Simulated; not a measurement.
## One structure, 3 elements: AlN, AlP, AlAs

Plane-wave DFT with scalar-relativistic PAW potentials, cutoff 420 eV, Γ-centred meshes chosen by cell and gap, Gaussian smearing with energies taken to zero width. Every cell was relaxed (cell and atoms) in a run of its own, within the symmetry of its start. Functional: PBEsol.

All members share space group P6_3mc and the same sites; only the element on one set of sites changes (N, P, As). Members needn't be the stable form of their composition. Energies over the elements, where given, are against the elements' standard states in the same functional (H₂, N₂, O₂ and halogens uncorrected, Hg as a solid). The first member:

Space group P6_3mc (No. 186). a = 3.114 Å, b = 3.114 Å, c = 4.984 Å, α = 90.00°, β = 90.00°, γ = 120.00°
| atom | site | symmetry | x | y | z |
| --- | --- | --- | --- | --- | --- |
| Al | 2b | 3m. | 0.6667 | 0.3333 | 0.4990 |
| N | 2b | 3m. | 0.6667 | 0.3333 | 0.8810 |

| compound | V (Å³/atom) | a (Å) | c (Å) | gap on mesh (eV) | energy over elements (eV/atom) |
| --- | --- | --- | --- | --- | --- |
| AlN | 10.46 | 3.114 | 4.984 | 4.09 | -1.468 |
| AlAs | 22.83 | 4.003 | 6.580 | 1.66 | -0.432 |

Q: Predict the member with P.

A: V (Å³/atom) 20.47, a (Å) 3.862, c (Å) 6.340, gap on mesh (eV) 1.83, energy over elements (eV/atom) -0.572. Interpolating linearly in period between N and As would give 16.65 Å³/atom (18.7 % too small) and a gap of 2.88 eV, with -0.950 eV/atom over the elements. Over the whole series the volume grows at each step down the group; the gap narrows; binding against the elements weakens. The p levels of the anion rise down the group and lift the valence band, the usual cause of such narrowing. Less electronegative, larger anions gain less from charge transfer and lattice energy, in line with the weaker binding.

Timing: 7 timed runs behind this needed 0.42 to 9.2 s of wall time each (median 6.3 s), on 1 to 4 threads of various AMD EPYC and Intel Xeon processors (where recorded). Launch command of the longest: `dft run input.yaml --threads 4 --pin off --max-ram 9216MiB --backend cpu --events-out ev --progress --plain --runs-dir out`. Some hosts were shared, and the program was a development build.
